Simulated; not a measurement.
All cells below were computed with PBE (plane-wave PAW, no spin polarisation, atoms fixed as given).

Task: Rank them by the largest force on an atom, smallest first.
A.
SrPd2 (420 eV, 8×8×8 mesh on the cell that ran, as a rule the primitive one, fermi-dirac 0.1 eV)
Space group Fd-3m:1 (No. 227). a = 7.767 Å, b = 7.767 Å, c = 7.767 Å, α = 90.00°, β = 90.00°, γ = 90.00°
```tsv
atom	site	symmetry	x	y	z
Pd	16c	.-3m	0.1250	0.1250	0.1250
Sr	8b	-43m	0.0000	0.0000	0.5000
```
B.
Zr3Sn (420 eV, 3×3×3 mesh on the cell that ran, as a rule the primitive one, fermi-dirac 0.1 eV)
```
CELL_PARAMETERS angstrom
5.69980 -0.01757 0.03357
-0.01757 5.65497 0.01153
0.03357 0.01153 5.70054
ATOMIC_POSITIONS crystal
Sn 0.00783 0.99815 0.01232
Sn 0.49644 0.48804 0.50571
Zr 0.25063 0.99201 0.51075
Zr 0.48468 0.74552 0.98627
Zr 0.73153 0.00206 0.48946
Zr 0.50929 0.24179 0.00549
Zr 0.99447 0.49284 0.73586
Zr 0.99420 0.48565 0.24893
```
C.
MgH2 (420 eV, 4×4×6 mesh on the cell that ran, as a rule the primitive one, gaussian 0.0436 eV)
```cif
data_structure
_symmetry_space_group_name_H-M 'P 1'
_symmetry_Int_Tables_number 1
_cell_length_a 4.5954
_cell_length_b 4.5992
_cell_length_c 3.0440
_cell_angle_alpha 89.916
_cell_angle_beta 89.924
_cell_angle_gamma 90.054
_cell_volume 64.34
loop_
_atom_site_label
_atom_site_type_symbol
_atom_site_fract_x
_atom_site_fract_y
_atom_site_fract_z
_atom_site_occupancy
Mg1 Mg 0.00921 0.00085 0.00090 1
Mg2 Mg 0.50669 0.51230 0.50603 1
H1 H 0.30216 0.30218 0.01320 1
H2 H 0.20207 0.80049 0.50252 1
H3 H 0.70081 0.69491 0.00148 1
H4 H 0.80853 0.19317 0.51742 1
```

Result: A (0.00 eV/Å), C (0.35 eV/Å), B (1.15 eV/Å).

Origins: Zr3Sn, a strained cell with displaced atoms; MgH2, a strained cell with displaced atoms; SrPd2, a database entry at a rescaled volume. Caveats for one or more cells: many states at the Fermi level without spin polarisation, so a magnetic state may lie lower; the k mesh is coarse if the cell is a metal.

Cost: 3 timed runs behind this (inputs of 6 to 8 atoms) needed 39 to 73 s of wall time each, on 1 to 2 threads (processor not recorded). The program was a development build.
